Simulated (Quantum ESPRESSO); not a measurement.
Input of a Quantum ESPRESSO 7.5 run:

The input pw.in:

```
&CONTROL
  calculation = 'scf'
  prefix = 'pwscf'
  outdir = './tmp'
  pseudo_dir = './pseudo'
  tprnfor = .true.
  tstress = .true.
  disk_io = 'low'
/
&SYSTEM
  ibrav = 0
  nat = 2
  ntyp = 2
  ecutwfc = 45
  ecutrho = 360
  nbnd = 9
  occupations = 'smearing'
  smearing = 'fd'
  degauss = 0.00367493
/
&ELECTRONS
  conv_thr = 4d-10
  electron_maxstep = 120
  mixing_beta = 0.5
/
ATOMIC_SPECIES
P     30.9738 p_lda_v1.5.uspp.F.UPF
Al    26.9815 al_lda_v1.uspp.F.UPF
CELL_PARAMETERS angstrom
   0.0000000000    2.7255000000    2.7255000000
   2.7255000000    0.0000000000    2.7255000000
   2.7255000000    2.7255000000    0.0000000000
ATOMIC_POSITIONS angstrom
P      4.0882500000    4.0882500000    4.0882500000
Al     0.0000000000    0.0000000000    0.0000000000
K_POINTS automatic
8 8 8 1 1 1
```

Contents of scf2.in:

```
&CONTROL
  calculation = 'scf'
  prefix = 'pwscf'
  outdir = './tmp'
  pseudo_dir = './pseudo'
  tprnfor = .true.
  tstress = .true.
  disk_io = 'low'
/
&SYSTEM
  ibrav = 0
  nat = 2
  ntyp = 2
  ecutwfc = 45
  ecutrho = 360
  nbnd = 9
  occupations = 'fixed'
/
&ELECTRONS
  conv_thr = 1d-13
  electron_maxstep = 120
  mixing_beta = 0.5
  startingpot = 'file'
  startingwfc = 'file'
/
ATOMIC_SPECIES
P     30.9738 p_lda_v1.5.uspp.F.UPF
Al    26.9815 al_lda_v1.uspp.F.UPF
CELL_PARAMETERS angstrom
   0.0000000000    2.7255000000    2.7255000000
   2.7255000000    0.0000000000    2.7255000000
   2.7255000000    2.7255000000    0.0000000000
ATOMIC_POSITIONS angstrom
P      4.0882500000    4.0882500000    4.0882500000
Al     0.0000000000    0.0000000000    0.0000000000
K_POINTS automatic
8 8 8 1 1 1
```

The input ph.in:

```
dielectric of AlP
&INPUTPH
  prefix = 'pwscf'
  outdir = './tmp'
  tr2_ph = 1d-18
  fildyn = 'dyn'
  niter_ph = 90
  alpha_mix(1) = 0.7
  epsil = .true.
  trans = .false.
  zeu = .true.
/
0.0000000000 0.0000000000 0.0000000000
```

Potentials or basis: GBRV 1.5 LDA.

The run is started by

```sh
$ OMP_NUM_THREADS=1 pw.x -in pw.in > pw.out
$ OMP_NUM_THREADS=1 pw.x -in scf2.in > scf2.out
$ OMP_NUM_THREADS=1 ph.x -in ph.in > ph.out
```

Estimate the electronic dielectric tensor (diagonal).

8.38.

What does it give for the Born charges (mean of the diagonal)?

P -2.21; Al +2.21 e.

Predict the pressure.

-0.9 GPa.

Born effective charge tensors (e):
atom 1, P
```
-2.21  0.00  0.00
 0.00 -2.21  0.00
 0.00  0.00 -2.21
```
atom 2, Al
```
2.21 0.00 0.00
0.00 2.21 0.00
0.00 0.00 2.21
```

**What was measured.**

A printed reference work, textbook reports, for a bulk crystal of AlP: high-frequency dielectric constant 7.56.

Measured high-frequency dielectric constant of AlP: 7.56 (a printed reference work, textbook). This calculation gives 8.38 (+10.9 %).

The Quantum ESPRESSO run behind this (2 atoms in its input) took 49 s of wall time on one thread of Intel Xeon 6975P-C (Granite Rapids). The host was shared with other jobs, which can slow a run.
